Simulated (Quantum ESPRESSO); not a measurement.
# TaSe2 (R3m) in Quantum ESPRESSO: reference runs, part 2 of 2

Quantum ESPRESSO 7.5.

**3. Single point, PBE (atoms moved at random, drawn with an rms of 0.05 Å)**

pw.in

```
&CONTROL
  calculation = 'scf'
  prefix = 'pwscf'
  outdir = './tmp'
  pseudo_dir = './pseudo'
  tprnfor = .true.
  tstress = .true.
  disk_io = 'nowf'
/
&SYSTEM
  ibrav = 0
  nat = 3
  ntyp = 2
  ecutwfc = 55
  ecutrho = 440
  nbnd = 19
  occupations = 'smearing'
  smearing = 'fd'
  degauss = 0.00367493
/
&ELECTRONS
  conv_thr = 6d-10
  electron_maxstep = 120
  mixing_beta = 0.5
/
ATOMIC_SPECIES
Ta   180.9479 Ta_pbe_v1.uspp.F.UPF
Se    78.9710 Se_pbe_v1.uspp.F.UPF
CELL_PARAMETERS angstrom
   1.7359040624    1.0022246777    6.7392678700
  -1.7359040624    1.0022246777    6.7392678700
   0.0000000000   -2.0044493554    6.7392678700
ATOMIC_POSITIONS crystal
Ta     1.0090540000    1.0121880000    0.9823390000
Se     0.5763490000    0.5904940000    0.5887060000
Se     0.7561910000    0.7533650000    0.7349040000
K_POINTS automatic
9 9 9 0 0 0
```

Potentials or basis: SSSP 1.3 efficiency PBE.

The run is started by

```
$ OMP_NUM_THREADS=1 mpirun -n 2 pw.x -nk 2 -in pw.in > pw.out
```

pw.out:

```text
This program is part of the open-source Quantum ESPRESSO suite
     for quantum simulation of materials; please cite
         "P. Giannozzi et al., J. Phys.:Condens. Matter 21 395502 (2009);
         "P. Giannozzi et al., J. Phys.:Condens. Matter 29 465901 (2017);
         "P. Giannozzi et al., J. Chem. Phys. 152 154105 (2020);
     in publications or presentations arising from this work. More details at

     K-points division:     npool     =       2
     Subspace diagonalization in iterative solution of the eigenvalue problem:
     a serial algorithm will be used

     G-vector sticks info
     --------------------
     sticks:   dense  smooth     PW     G-vecs:    dense   smooth      PW
     Sum        2953    1487    467                73879    26119    4733

     Using Slab Decomposition

     bravais-lattice index     =            0
     lattice parameter (alat)  =      13.2867  a.u.
     unit-cell volume          =     474.7351 (a.u.)^3
     number of atoms/cell      =            3
     number of atomic types    =            2
     number of electrons       =        25.00
     number of Kohn-Sham states=           19
     kinetic-energy cutoff     =      55.0000  Ry
     charge density cutoff     =     440.0000  Ry
     scf convergence threshold =      6.0E-10
     mixing beta               =       0.5000
     number of iterations used =            8  plain     mixing
     Exchange-correlation= SLA  PW   PBE  PBE
                           (   1   4   3   4   0   0   0)

     celldm(1)=  13.286743  celldm(2)=   0.000000  celldm(3)=   0.000000
     celldm(4)=   0.000000  celldm(5)=   0.000000  celldm(6)=   0.000000

     crystal axes: (cart. coord. in units of alat)
               a(1) = (   0.246891   0.142543   0.958502 )
               a(2) = (  -0.246891   0.142543   0.958502 )
               a(3) = (   0.000000  -0.285086   0.958502 )

     reciprocal axes: (cart. coord. in units 2 pi/alat)
               b(1) = (  2.025182  1.169239  0.347765 )
               b(2) = ( -2.025182  1.169239  0.347765 )
               b(3) = (  0.000000 -2.338478  0.347765 )

     PseudoPot. # 1 for Ta read from file:
     Ta_pbe_v1.uspp.F.UPF
     Pseudo is Ultrasoft + core correction, Zval = 13.0
     Generated by new atomic code, or converted to UPF format
     Using radial grid of  921 points,  7 beta functions with:
                l(1) =   0
                l(2) =   0
                l(3) =   1
                l(4) =   1
                l(5) =   2
                l(6) =   2
                l(7) =   3
     Q(r) pseudized with  6 coefficients,  rinner =    1.300   1.300   1.300
                                                       1.300   1.300   1.300
                                                       1.300

     PseudoPot. # 2 for Se read from file:
     Se_pbe_v1.uspp.F.UPF
     Pseudo is Ultrasoft + core correction, Zval =  6.0
     Generated by new atomic code, or converted to UPF format
     Using radial grid of  877 points,  6 beta functions with:
                l(1) =   0
                l(2) =   0
                l(3) =   1
                l(4) =   1
                l(5) =   2
                l(6) =   2
     Q(r) pseudized with  8 coefficients,  rinner =    1.300   1.300   1.300
                                                       1.300   1.300

     atomic species   valence    mass     pseudopotential
     Ta               13.00   180.94790     Ta( 1.00)
     Se                6.00    78.97100     Se( 1.00)

     No symmetry found

   Cartesian axes

     site n.     atom                  positions (alat units)
         1        Ta     tau(   1) = (  -0.0007738   0.0080628   2.8789385  )
         2        Se     tau(   2) = (  -0.0034923  -0.0015065   1.6826973  )
         3        Se     tau(   3) = (   0.0006977   0.0056658   2.1513195  )

     number of k points=   365  Fermi-Dirac smearing, width (Ry)=  0.0037

     Number of k-points >= 100: set verbosity='high' to print them.

     Dense  grid:    73879 G-vectors     FFT dimensions: (  90,  90,  90)

     Smooth grid:    26119 G-vectors     FFT dimensions: (  64,  64,  64)

     Initial potential from superposition of free atoms

     starting charge      24.9987, renormalised to      25.0000

     negative rho (up, down):  9.453E-02 0.000E+00
     Starting wfcs are   21 randomized atomic wfcs

     Self-consistent Calculation

     iteration #  1     ecut=    55.00 Ry     beta= 0.50
     Davidson diagonalization with overlap
     ethr =  1.00E-02,  avg # of iterations =  4.0

     Threshold (ethr) on eigenvalues was too large:
     Diagonalizing with lowered threshold

     Davidson diagonalization with overlap
     ethr =  3.08E-04,  avg # of iterations =  2.4

     negative rho (up, down):  9.697E-02 0.000E+00
[... 28 lines left out ...]
     total energy              =    -229.26567512 Ry
     estimated scf accuracy    <       0.00065055 Ry

     iteration #  5     ecut=    55.00 Ry     beta= 0.50
     Davidson diagonalization with overlap
     c_bands:  1 eigenvalues not converged
     c_bands:  1 eigenvalues not converged
     ethr =  2.60E-06,  avg # of iterations =  6.1

     negative rho (up, down):  9.996E-02 0.000E+00

     total energy              =    -229.26575347 Ry
     estimated scf accuracy    <       0.00003707 Ry
[... 37 lines left out ...]
     iteration # 10     ecut=    55.00 Ry     beta= 0.50
     Davidson diagonalization with overlap
     ethr =  4.89E-12,  avg # of iterations =  2.7

     negative rho (up, down):  1.000E-01 0.000E+00

     End of self-consistent calculation

     Number of k-points >= 100: set verbosity='high' to print the bands.

     the Fermi energy is     8.4706 ev

!    total energy              =    -229.26578985 Ry
     estimated scf accuracy    <          6.3E-11 Ry
     smearing contrib. (-TS)   =      -0.00157374 Ry
     internal energy E=F+TS    =    -229.26421610 Ry

     The total energy is F=E-TS. E is the sum of the following terms:
     one-electron contribution =     -77.00156244 Ry
     hartree contribution      =      47.09357886 Ry
     xc contribution           =    -101.70622478 Ry
     ewald contribution        =     -97.65000774 Ry

     convergence has been achieved in  10 iterations

     negative rho (up, down):  1.000E-01 0.000E+00

     Forces acting on atoms (cartesian axes, Ry/au):

     atom    1 type  1   force =    -0.00227735   -0.02132511   -0.01631509
     atom    2 type  2   force =     0.00450109    0.01510808   -0.00894373
     atom    3 type  2   force =    -0.00222373    0.00621703    0.02525882

     Total force =     0.041668     Total SCF correction =     0.000014

     Computing stress (Cartesian axis) and pressure

     negative rho (up, down):  1.000E-01 0.000E+00
          total   stress  (Ry/bohr**3)                   (kbar)     P=       20.60
   0.00012137   0.00000204  -0.00004322           17.85        0.30       -6.36
   0.00000204   0.00004717  -0.00005853            0.30        6.94       -8.61
  -0.00004322  -0.00005853   0.00025154           -6.36       -8.61       37.00

=------------------------------------------------------------------------------=
   JOB DONE.
=------------------------------------------------------------------------------=
```

Results:

```
Free energy            : -3119.3200 eV
Pressure               : 2.1 GPa
Largest force          : 0.693 eV/Å
Band gap on the k mesh : none (metal or under the smearing width)
```

Forces on the atoms (eV/Å):
```
Ta  -0.059 -0.548 -0.419
Se   0.116  0.388 -0.230
Se  -0.057  0.160  0.649
```

Spin-orbit coupling is left out, which matters for the levels of Ta.
